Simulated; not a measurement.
Li2CuO2, one cell by several methods

```
Li Cu O
1.0
    -1.43011    1.82724    4.68870
     1.43011   -1.82724    4.68870
     1.43011    1.82724   -4.68870
Li Cu O
2 1 2
Direct
  0.78690 0.28690 0.50000
  0.21310 0.71310 0.50000
  0.50000 0.00000 0.50000
  0.35770 0.35770 0.00000
  0.64230 0.64230 0.00000
```

Atom numbers follow the list: Li1, Li2, Cu3, O4, O5.

The cell comes from COD entry 1006072, which wasn't checked; take it as a given geometry.

Methods: DFT, PBE, PAW with the program's default frozen-core files, scalar-relativistic; DFT, PBE, all-electron PAW with datasets made for the crystal, scalar-relativistic; DFT, PBE, all-electron LAPW, scalar-relativistic.

For PAW: a Γ-centred 8×10×12 k mesh, Fermi–Dirac smearing of 0.03 eV, cutoff 420 eV, no spin polarisation; this mesh doesn't keep the crystal's whole symmetry, which leaves small spurious terms. The crystal-made all-electron datasets (AE datasets) take a cutoff of 460 eV at this cell. LAPW targets a basis error of 1 meV/atom. The runs share mesh, smearing and spin set-up. Plane-wave (PAW) pressures include the program's estimate of the Pulay term.

Stress and pressure are positive in compression.

Levels count from the Fermi level.

| quantity | PAW | AE datasets | LAPW |
| --- | --- | --- | --- |
| pressure (GPa) | 3.26 | 3.21 | 3.21 |
| stress xx (GPa) | 5.95 | 5.90 | 5.90 |
| stress yy (GPa) | 1.83 | 1.78 | 1.78 |
| stress zz (GPa) | 2.00 | 1.96 | 1.96 |
| force on Li1, z (eV/Å) | 0.231 | 0.227 | 0.227 |
| force on O4, z (eV/Å) | -0.086 | -0.090 | -0.089 |
| highest filled level at U0 (eV) | -1.344 | -1.357 | -1.357 |
| lowest empty level at U0 (eV) | 0.404 | 0.403 | 0.403 |
| highest filled level at X (eV) | -1.236 | -1.248 | -1.248 |
| lowest empty level at X (eV) | 0.537 | 0.536 | 0.536 |
| highest filled level at Γ (eV) | -1.733 | -1.748 | -1.748 |
| lowest empty level at Γ (eV) | 0.119 | 0.118 | 0.118 |

PAW's pressure differs from the LAPW value by +0.05 GPa.

Run times: 3 timed runs behind this (inputs of 5 atoms) took 36 s to 3.9 min of wall time each, on 2 threads (processor not recorded). The program was a development build.
